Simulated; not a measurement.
## CuO: band structure with PBE

CuO:

```
Cu O
1.0
     2.30558   -1.72961    0.07281
     2.31576    1.74354    0.04815
    -0.70809   -0.03897    5.12907
Cu O
2 2
Direct
  0.01425 0.47965 0.06043
  0.47088 0.15407 0.47412
  0.56927 0.29603 0.26394
  0.44560 0.57025 0.70150
```

The cell isn't the ideal one: all atoms moved at random, sigma 0.25 Å a component, cell strained at random, sigma 0.03.

```
Program                             : unnamed code
Task                                : band structure
Functional                          : PBE
Potentials or basis                 : PseudoDojo stringent (PBE files)
Cutoff                              : 1415 eV
Density cutoff                      : 5660 eV
k mesh                              : 10 × 10 × 5
Occupations                         : fermi-dirac, width 0.05 eV
Spin                                : no spin polarisation
Path                                : [["X", "G", "Y"], ["L", "G", "Z"], ["N", "G", "M"], ["R", "G"]]
Points for each segment of the path : 14
```

```json
{
  "Pressure": "97.6 GPa",
  "Largest force": "42.090 eV/Å",
  "Band gap on the k mesh": "none (metal or under the smearing width)"
}
```

Forces on the atoms (eV/Å):
```
Cu    0.108   1.174  -3.422
Cu  -26.623  -7.086  31.822
O    22.994   2.333 -34.652
O     3.520   3.579   6.252
```

Stress tensor (GPa, compression positive):
```
 88.08  10.28 -77.93
 10.28  28.23   2.00
-77.93   2.00 176.46
```

Levels at the corners of the path, in eV from the Fermi level:
```csv
point,band 22,band 23,band 24,band 25,band 26,band 27
X,-2.19,-1.32,-0.75,-0.16,0.23,2.49
Γ,-2.03,-1.74,-0.30,0.12,0.25,1.41
Y,-2.21,-1.92,-1.57,0.08,0.61,3.92
L,-2.06,-1.80,-0.87,-0.62,0.02,4.68
Γ,-2.03,-1.74,-0.30,0.12,0.25,1.41
Z,-2.03,-1.49,-1.28,-0.06,0.36,4.60
N,-1.98,-1.68,-1.22,-0.15,0.55,4.22
Γ,-2.03,-1.74,-0.30,0.12,0.25,1.41
M,-2.19,-1.79,-1.48,-1.13,0.97,3.64
R,-1.93,-1.74,-1.34,-0.92,0.30,4.45
Γ,-2.03,-1.74,-0.30,0.12,0.25,1.41
```

Run time: 2.7 min on 2 threads of Arm Neoverse V1, with other jobs on the host, peak memory 1.4 GiB.

Caveat: the cell as given lies far from equilibrium; the run has no spin polarisation; semilocal functionals often make such compounds metallic where correlation or magnetic order opens a gap, which also shifts bond lengths; forces of over 1 eV/Å show positions far from the minimum, so gaps and moduli don't describe the material at rest.
